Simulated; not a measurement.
Crystal: CaNi3.

```
Ni Ca
1.0
     2.48857    1.43678    7.99706
    -2.48857    1.43678    7.99706
     0.00000   -2.87355    7.99706
Ni Ca
9 3
Direct
  0.50000 0.50000 0.50000
  0.33253 0.33253 0.33253
  0.66747 0.66747 0.66747
  0.58020 0.08266 0.58020
  0.58020 0.58020 0.08266
  0.08266 0.58020 0.58020
  0.41980 0.91734 0.41980
  0.41980 0.41980 0.91734
  0.91734 0.41980 0.41980
  0.00000 0.00000 0.00000
  0.14031 0.14031 0.14031
  0.85969 0.85969 0.85969
```

The cell is a database's computed one.

```yaml
Program: an electronic-structure code
Task: relaxation of cell and atoms
Functional: revPBE
Potentials_or_basis: built-in PAW
Cutoff: "420 eV (not typed: the program's choice for these potentials)"
k_mesh: 6 × 6 × 6
Occupations: fermi-dirac, width 0.05 eV
Spin: collinear spin, ferromagnetic start
Starting_moments: "[1.0, 1.0, 1.0, 1.0, 1.0, 1.0, 1.0, 1.0, 1.0, 0.0, 0.0, 0.0] μB"
```

At the start: volume 14.30 Å³/atom.

Question: How do energy, volume and symmetry change on relaxing?

Answer: It ends after 6 steps and the volume is 15.04 Å³/atom (+5.2 %); space group R-3m (No. 166, to 0.05 Å); moment 2.60 μB per cell.

The path:
| step | energy change (eV) | largest force (eV/Å) | volume (Å³) |
| --- | --- | --- | --- |
| 1 | 0.0000 | 0.0388 | 171.56 |
| 2 | -0.1361 | 0.0608 | 178.00 |
| 3 | -0.1477 | 0.0807 | 180.33 |
| 4 | -0.1492 | 0.0116 | 180.51 |
| 5 | -0.1493 | 0.0020 | 180.49 |
| 6 | -0.1510 | 0.0021 | 180.49 |

Final structure:
```
CELL_PARAMETERS angstrom
2.52561 1.45816 8.16845
-2.52561 1.45816 8.16845
0.00000 -2.91633 8.16845
ATOMIC_POSITIONS crystal
Ni 0.50000 0.50000 0.50000
Ni 0.33228 0.33228 0.33228
Ni 0.66772 0.66772 0.66772
Ni 0.57942 0.08298 0.57942
Ni 0.57942 0.57942 0.08298
Ni 0.08298 0.57942 0.57942
Ni 0.42058 0.91702 0.42058
Ni 0.42058 0.42058 0.91702
Ni 0.91702 0.42058 0.42058
Ca 0.00000 0.00000 0.00000
Ca 0.14018 0.14018 0.14018
Ca 0.85982 0.85982 0.85982
```

Caveat: the plane-wave basis is chosen anew once the cell has moved, so the energies of steps on either side of that aren't comparable; the PAW data sets come from PBE, with cores solved anew for the run's functional, which leaves a small shift of forces and pressure.

The revPBE cell relaxation behind this (12 atoms in its input) took 9.7 min on 4 threads of Intel Xeon at 2.5 GHz (Skylake/Cascade Lake), with a peak memory of 1.5 GiB. Command: `dft run input.yaml --threads 4 --pin off --max-ram 11264MiB --backend cpu --events-out ev --progress --plain --runs-dir out`. The host was shared, and the program was a development build.
